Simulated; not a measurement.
Runs of the program on BaS. Symmetry: Fm-3m, No. 225, cubic system. Conventional cell: a = 6.388 Å, b = 6.388 Å, c = 6.388 Å, α = 90.00°, β = 90.00°, γ = 90.00°. Ba (site symmetry m-3m) is surrounded by 6 S at 3.19 Å. S (site symmetry m-3m) is surrounded by 6 Ba at 3.19 Å.

```csv
task,level,potentials or basis,k mesh,cutoff (eV),basis error allowed,gap on the mesh (eV),pressure (GPa)
single point,PBE0,all-electron PAW datasets made for the crystal,6 × 6 × 6,290,-,3.80,0.4
single point,HSE06,all-electron PAW datasets made for the crystal,6 × 6 × 6,290,-,3.11,0.4
band structure,r2SCAN,"all-electron LAPW, scalar-relativistic",7 × 7 × 7,137,0.001 eV/atom,2.61,0.8
single point,PBE,all-electron PAW datasets made for the crystal,6 × 6 × 6,260,-,(a),0.8
```

Alike in all rows: no spin polarisation; cell as given; smearing fermi-dirac 0.05 eV.

Problem. Fill in the values left out.

Solution. (a) 2.21.

Caveats: spin-orbit coupling is left out, which moves the levels of the heavy elements.

A k mesh can miss the band edges, and the runs leave out spin-orbit coupling on Ba.

The runs don't all hold the same shells in valence.

Wall-clock times with 2 atoms in the input: PBE single point, 6.6 s; r2SCAN band structure, 9.6 s; PBE0 single point, 96 s; HSE06 single point, 97 s. They ran on one thread of Intel Xeon Platinum 8488C (Sapphire Rapids). Each time covers all that its run computed. The hosts were shared, so the times are rough. The program was a development build.
